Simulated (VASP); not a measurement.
# Y3Sn under changes of volume

One of the cells (29.015 Å³/atom); the others are scaled copies at fixed shape and fractional positions:

```
Sn Y
1.0
     0.00000    3.87153    3.87153
     3.87153    0.00000    3.87153
     3.87153    3.87153    0.00000
Sn Y
1 3
Direct
  0.50000 0.50000 0.50000
  0.75000 0.75000 0.75000
  0.25000 0.25000 0.25000
  0.00000 0.00000 0.00000
```

The cell comes from a database or a generator and needn't be the stable form of this composition.

* Program: VASP 6.6.1
* Functional: PBE
* Potentials or basis: VASP PAW PBE potentials, release 64 (Sn_d, Y_sv)
* Cutoff: 520 eV
* k mesh: 6 × 6 × 6
* Occupations: fermi-dirac, width 0.05 eV
* Spin: no spin polarisation

| volume (Å³/atom) | energy over the lowest point (meV/atom) | pressure (GPa) |
| --- | --- | --- |
| 26.739 | ? | ? |
| 27.308 | 4.18 | 1.8 |
| 27.877 | 0.00 | 0.6 |
| 29.015 | 2.95 | -1.4 |
| 29.584 | 9.36 | -2.2 |
| 30.153 | 18.63 | -3.0 |

What does the run at 26.739 Å³/atom give?

Energy over the lowest point 12.69 meV/atom; pressure 3.1 GPa.

Worked out: A Birch-Murnaghan fit of order 3 (a polynomial in V^(-2/3)) to the other rows has its minimum at 28.20 Å³/atom with B0 = V·E''(V) = 51 GPa and B' = 4.1. It gives 12.69 meV/atom at 26.739 Å³/atom, against the run's 12.69, and -dE/dV = 3.0 GPa, against 3.1.

Energies are extrapolated to zero smearing.

Time and hardware: 6 timed runs behind this (PBE equation of state; inputs of 4 atoms) needed 46 to 58 s of wall time each (median 51 s), on one MPI rank of AMD EPYC 9R45 (Zen 5). Launch command: `mpirun -np 1 vasp_std > vasp.out`. The hosts were shared with other jobs, which can slow a run.
